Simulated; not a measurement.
PdAu (distorted cell), a single point

Computed with an electronic-structure code, Python API.

`pdau.xyz`
```text
2
Lattice="1.33176 0.77299 4.69465 -1.58744 0.77727 4.77295 -0.12413 -1.66357 4.75403" Properties=species:S:1:pos:R:3 pbc="T T T"
Pd   -0.21322141   -0.07032014    7.10875987
Au   -0.15296851   -1.61215400    4.82556983
```

The cells in order, each with its output:

**Cell 1**
```python
from pathlib import Path

import dft as az
import numpy as np
```

**Cell 2**
```python
xtal = az.Crystal.from_extxyz("pdau.xyz")
```

**Cell 3**
```python
len(xtal.resolved().sites)
```
Output:
```text
2
```

**Cell 4**
```python
# the calculation
calc = xtal.calculation()
calc = calc.functional("pbesol").scf(tolerance=1e-06)
calc = calc.accuracy("low")
calc = calc.mixing("anderson").kpoints(4, center="monkhorst-pack")
calc = calc.occupations("methfessel_paxton").density()
calc = calc.potential().electron_localization_function()
calc = calc.output_files(volumetric_format="npy")
history = []
result = calc.session().plan().execute(on_event=lambda event: history.append(event["data"]["dr2_ev"]) if event["event"] == "scf_iter" else None)
data = result.report

data["mixing_algorithm"], data["preconditioner"], data["eigensolver"]
```
Output:
```text
DeckWarning: basis.ecutwfc = 420 eV, auto-derived from the records' recommended cutoffs: set by Pd (normal level)
('Anderson', 'Kerker', 'band_cg')
```

**Cell 5**
```python
print("density residual by iteration (eV):", " ".join(f"{value:.1e}" for value in history[:40]))
```
Output:
```text
density residual by iteration (eV): 1.9e-02 6.0e-03 1.8e-03 2.7e-04 1.6e-05 1.1e-06 3.0e-07
```

**Cell 6**
```python
print(f"free energy      {data['free_energy_ev']:.5f} eV")
print(f"per atom         {data['free_energy_ev'] / len(result.lattice.sites):.5f} eV")
print(f"SCF iterations   {data['n_iterations']}  (converged: {data['converged']})")
```
Output:
```text
free energy      -19913.79535 eV
per atom         -9956.89768 eV
SCF iterations   7  (converged: True)
```

**Cell 7**
```python
for term in (az.EnergyTerm.SMEARING, az.EnergyTerm.DISPERSION):
    print(f"F without {term.name.lower()}: {az.free_energy_without(data, term):.5f} eV")

rho = result.density()
total = sum(ch.density_e_per_ang3 for ch in rho.channels[:2]) if len(rho.channels) < 3 else rho.channels[0].density_e_per_ang3
print("grid", rho.dims, "electrons", round(float(total.mean() * rho.cell_volume_ang3), 4))
profile = total.mean(axis=(0, 2))
print("planar average along grid axis 1 (e/A^3):")
print(np.array2string(profile[:: max(len(profile) // 16, 1)], precision=4))
```
Output:
```text
F without smearing: -19913.79458 eV
F without dispersion: -19913.79535 eV
grid (20, 36, 20) electrons 37.0
planar average along grid axis 1 (e/A^3):
[2.3477 2.1565 1.3712 0.6216 0.2998 0.2559 0.4191 1.0621 1.9802 2.3578
 1.9612 1.0342 0.3924 0.2172 0.2181 0.3744 0.9176 1.7628]
```

**Cell 8**
```python
folder = Path(result.write_results("fields"))
print("densities in e/A^3, potentials in eV, ELF without unit")
for name in sorted(p.name for p in folder.glob("*.npy")):
    field = np.load(folder / name)
    print(f"{name:16s} {str(field.shape):16s} min {field.min():10.4f}  mean {field.mean():10.4f}  max {field.max():10.4f}")
```
Output:
```text
densities in e/A^3, potentials in eV, ELF without unit
elf.npy          (20, 36, 20)     min     0.1173  mean     0.2654  max     0.7708
rho.npy          (20, 36, 20)     min     0.0953  mean     1.0972  max    14.5918
v_es.npy         (20, 36, 20)     min   -72.9761  mean    10.8755  max    22.8865
v_tot.npy        (20, 36, 20)     min   -99.9369  mean    -1.8693  max    14.9475
```

The settings weren't tested for convergence. For a metal this mesh is far too coarse, so the numbers only illustrate the procedure. Spin-orbit coupling, which matters for elements this heavy, is left out. Grid values close to the nuclei reflect the PAW or pseudopotential construction, not the all-electron fields. The cell is a database structure, distorted on purpose. Warnings are shown shortened and without file and line. Hardware and time: 3.6 s on 1 thread of Arm Neoverse V1, with other jobs on the host, peak memory 0.36 GiB.

(Lines on the test bed's own set-up are left out of the output.)
